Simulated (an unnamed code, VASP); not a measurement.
# Sr3SnO: VASP beside the unnamed code

Contents of INCAR:

```
PREC = Accurate
ENCUT = 520
EDIFF = 1E-7
ISMEAR = -1
SIGMA = 0.05
LREAL = F
LASPH = T
NELM = 60
ALGO = Normal
ISIF = 2
LWAVE = F
LCHARG = F
GGA = PE
NBANDS = 33
```

Contents of KPOINTS:

```
regular mesh
0
Gamma
  5 5 5
```

Contents of POSCAR:

```
Sr3SnO
1.0
    5.0154808766      0.0000000000      0.0000000000
    0.0000000000      5.0154808766      0.0000000000
    0.0000000000      0.0000000000      5.0154808766
Sn Sr O
1 3 1
Direct
    0.0000000000      0.0000000000      0.0000000000
    0.5000000000      0.5000000000      0.0000000000
    0.5000000000      0.0000000000      0.5000000000
    0.0000000000      0.5000000000      0.5000000000
    0.5000000000      0.5000000000      0.5000000000
```

input.yaml

```yaml
crystal:
  lattice:
    - [5.0154808766, 0.0, 0.0]
    - [0.0, 5.0154808766, 0.0]
    - [0.0, 0.0, 5.0154808766]
  atoms:
    - { symbol: Sn, position: [0.0, 0.0, 0.0] }
    - { symbol: Sr, position: [0.5, 0.5, 0.0] }
    - { symbol: Sr, position: [0.5, 0.0, 0.5] }
    - { symbol: Sr, position: [0.0, 0.5, 0.5] }
    - { symbol: O, position: [0.5, 0.5, 0.5] }
hamiltonian:
  xc: pbe
  pseudopotentials: { kind: paw }
kpoints:
  mp_grid: { grid: [5, 5, 5] }
scf:
  occupations: { method: fermi_dirac, width: 0.05 }
output:
  forces: true
  stress: true
  eigenvalues: true
```

Change from the starting cell: volume scaled by 0.94.

Alike in both runs: task single point; functional PBE; k mesh 5 × 5 × 5; occupations fermi-dirac, width 0.05 eV; no spin polarisation.

|  | VASP | unnamed code |
| --- | --- | --- |
| version | VASP 6.6.1 | unnamed code |
| potentials or method | VASP PAW PBE potentials, release 64 (Sn_d, Sr_sv, O) | unnamed-code PAW |
| plane-wave cutoff (eV) | 520 | 420 |
| valence electrons in the cell | 50 | 50 |

```tsv
	VASP	unnamed code	unnamed code less VASP
gap on the k mesh at the Fermi level (eV)	none	none	-
pressure (GPa)	5.2	5.0	-0.27
```

A gap of «none» marks a metal or a gap that the smearing closes. With one functional, cell and mesh, what is left measures potentials, basis and numerics.

Run times:

- unnamed code: 1.5 s of wall time on 2 threads of an Arm Neoverse V1, started by `dft run input.yaml --threads 2 --pin off --max-ram 5120MiB --backend cpu --events-out ev --progress --plain --runs-dir out`.

Each time is that of a single run on a shared host, so it is rough. A time includes anything else that the run computed. The unnamed code was a development build. These times show the scale of the cost.
